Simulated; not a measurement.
Level of theory: DFT PBE, scalar-relativistic, plane waves, PAW. Settings: cutoff 420 eV, Γ-centred meshes spaced at most about 0.3 Å⁻¹ (2π included), Gaussian smearing. No spin polarisation.

These are static total energies at zero pressure.

Two relaxed structures of KMgF₃:

1.

```yaml
crystal:
  lattice:
    - [2.93379, 1.69382, 7.39657]
    - [-2.93379, 1.69382, 7.39657]
    - [0.00000, -3.38764, 7.39657]
  atoms:
    - { symbol: K, position: [0.00000, 0.00000, 0.00000] }
    - { symbol: K, position: [0.21045, 0.21045, 0.21045] }
    - { symbol: K, position: [0.78955, 0.78955, 0.78955] }
    - { symbol: Mg, position: [0.50000, 0.50000, 0.50000] }
    - { symbol: Mg, position: [0.62099, 0.62099, 0.62099] }
    - { symbol: Mg, position: [0.37901, 0.37901, 0.37901] }
    - { symbol: F, position: [0.70755, 0.70755, 0.25926] }
    - { symbol: F, position: [0.25926, 0.70755, 0.70755] }
    - { symbol: F, position: [0.70755, 0.25926, 0.70755] }
    - { symbol: F, position: [0.29245, 0.29245, 0.74074] }
    - { symbol: F, position: [0.29245, 0.74074, 0.29245] }
    - { symbol: F, position: [0.74074, 0.29245, 0.29245] }
    - { symbol: F, position: [0.50000, 0.50000, 0.00000] }
    - { symbol: F, position: [0.00000, 0.50000, 0.50000] }
    - { symbol: F, position: [0.50000, 0.00000, 0.50000] }
```

2.

```yaml
crystal:
  lattice:
    - [5.89767, 0.00000, 0.00000]
    - [-2.94884, 5.10753, 0.00000]
    - [0.00000, 0.00000, 5.25183]
  atoms:
    - { symbol: K, position: [0.66667, 0.33333, 0.25000] }
    - { symbol: K, position: [0.33333, 0.66667, 0.75000] }
    - { symbol: Mg, position: [0.00000, 0.00000, 0.00000] }
    - { symbol: Mg, position: [0.00000, 0.00000, 0.50000] }
    - { symbol: F, position: [0.85174, 0.14826, 0.75000] }
    - { symbol: F, position: [0.14826, 0.29651, 0.25000] }
    - { symbol: F, position: [0.14826, 0.85174, 0.25000] }
    - { symbol: F, position: [0.29651, 0.14826, 0.75000] }
    - { symbol: F, position: [0.85174, 0.70349, 0.75000] }
    - { symbol: F, position: [0.70349, 0.85174, 0.25000] }
```

Question: Which is lower in energy, and by how much?

Answer: Cell 1 is lower, by 53 meV/atom. Cell 1 has space group R-3m (No. 166), 14.7 Å³/atom and a gap of 6.47 eV on its mesh; cell 2 has the hexagonal perovskite (2H) type, space group P6_3/mmc (No. 194), 15.8 Å³/atom and a gap of 6.33 eV. Counting F atoms around K and Mg (those within 1.25 times the shortest such distance or 1.15 times the sum of covalent radii, 1.27 where that leaves under three; a plus sign parts nearer from farther groups), cell 1 has K 12, Mg 6 and cell 2 has K 6+6, Mg 6. The denser one is the lower, and pressure would at first widen the difference. Both come from invented guesses. The lowest form computed isn't among them: it has the cubic perovskite type, space group Pm-3m (No. 221), 13.3 Å³/atom, is reached from a cell as deposited in COD and lies 52 meV/atom below the best shown.

Kohn–Sham gaps at this level usually fall short of measured ones. Cells relaxed within their symmetry can be saddle points. Some structure types and database cells were kept out of the candidates from the start, so a known form may be missing.
